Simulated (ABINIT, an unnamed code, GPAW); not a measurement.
# The band gap of ZrO2

```xyz
12
Lattice="5.2600 0.0000 0.0000 0.0000 5.0680 0.0000 0.0000 0.0000 5.0770" Properties=species:S:1:pos:R:3 pbc="T T T"
Zr    2.7878    3.7148    1.2692
Zr    2.4722    1.3532    3.8077
Zr    0.1578    1.3532    1.2692
Zr    5.1022    3.7148    3.8077
O     3.8345    2.3465    2.5385
O     1.4255    2.7215    0.0000
O     1.2045    2.7215    2.5385
O     4.0555    2.3465    0.0000
O     4.5289    4.7234    2.0003
O     0.7311    0.3446    4.5388
O     1.8989    0.3446    2.0003
O     3.3611    4.7234    4.5388
```

Measurements of this composition are mostly on another form, of space group No. 14.

```tsv
rung	level	program and potentials	cutoff (eV)	k mesh	task	core time	chip	band gap (eV)	notes
GGA + U (5 eV)	PBE+U (Zr d U = 5 eV)	GPAW, GPAW PAW data sets (gpaw-data 1.2.1)	800	4 × 4 × 4	single point	-	Arm Neoverse V2	5.06	mesh may miss the edge
GGA + U (6 eV)	PBE+U (Zr d U = 6 eV)	GPAW, GPAW PAW data sets (gpaw-data 1.2.1)	800	4 × 4 × 4	single point	-	Arm Neoverse V2	5.29	mesh may miss the edge
GGA	PBE	unnamed code, all-electron LAPW, scalar-relativistic	-	5 × 5 × 5	band structure	8.8 min	Intel Xeon	3.88	from the band path
LDA	LDA	ABINIT, JTH PAW LDA v2.0	626	3 × 3 × 3	band structure	-	Arm Neoverse V1	3.77	from the band path
GGA	PBE	ABINIT, JTH PAW PBE v2.0	626	3 × 3 × 3	band structure	-	Arm Neoverse V1	3.87	from the band path
GGA	PBEsol	ABINIT, JTH PAW PBE v2.0	626	3 × 3 × 3	band structure	-	Arm Neoverse V1	3.81	potentials made for PBE; from the band path
GGA	PBE	unnamed code, PseudoDojo standard (PBE files)	1143	5 × 5 × 5	band structure	14 min	Arm Neoverse N1	3.89	from the band path
GGA + U (8 eV)	PBE+U (Zr d U = 8 eV)	GPAW, GPAW PAW data sets (gpaw-data 1.2.1)	800	4 × 4 × 4	single point	-	Arm Neoverse N1	5.72	mesh may miss the edge
```

Times are single runs on shared hosts and different chips, so they are rough; meshes, cutoffs and the tasks' sizes weigh on the time. All rows: no spin polarisation. Gaps are the least found on the k mesh or the band path, and a mesh can miss the band edges. Meshes differ between rows, which moves values too. All levels ran on this one cell, unrelaxed unless noted. Meshes are those of the run's cell of 12 atoms unless a note names another. Runs on faulty files, with rough fits or with known faults for this quantity aren't shown. No row holds spin-orbit coupling.

By rung: LDA 3.77; GGA + U (5 eV) 5.06; GGA + U (6 eV) 5.29; GGA 3.81 to 3.89; GGA + U (8 eV) 5.72 (eV).
